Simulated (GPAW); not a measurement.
## MgTe: single point with RPBE

MgTe:

```
Te Mg
1.0
     0.00000    2.97240    2.97240
     2.97240    0.00000    2.97240
     2.97240    2.97240    0.00000
Te Mg
1 1
Direct
  0.50000 0.50000 0.50000
  0.00000 0.00000 0.00000
```

The cell comes from a database or a generator and needn't be the stable form of this composition.

| Property | Result |
| --- | --- |
| Program | GPAW 26.7.0 |
| Task | single point |
| Functional | RPBE |
| Potentials or basis | the program's PAW data sets (release 1.2.1) made for this functional |
| Cutoff | 800 eV |
| Basis | pw |
| k mesh | 8 × 8 × 8 |
| Occupations | gaussian, width 0.05 eV |
| Spin | no spin polarisation |

```yaml
Pressure: 2.0 GPa
Band_gap_on_the_k_mesh: 0.55 eV, indirect (least direct gap 2.34 eV)
```

Levels at points of the mesh, in eV from the valence-band top:
```csv
k point,band 4,band 5,band 6,band 7,band 8,band 9,band 10,band 11,band 12
"(0.00, 0.00, 0.00)",-42.98,-11.37,0.00,0.00,0.00,2.34,6.05,6.05,6.05
"(0.50, 0.50, 0.00)",-42.98,-9.89,-4.07,-1.81,-1.81,0.55,3.13,10.16,10.16
"(0.50, 0.50, 0.50)",-42.98,-10.23,-4.82,-0.51,-0.51,3.25,4.51,4.51,6.23
```

Wall time 24 s on 1 thread of Arm Neoverse V1, with other jobs on the host, peak memory 0.18 GiB.

Caveat: spin-orbit coupling is left out, which moves the levels of the heavy elements. A k mesh can miss the band edges.
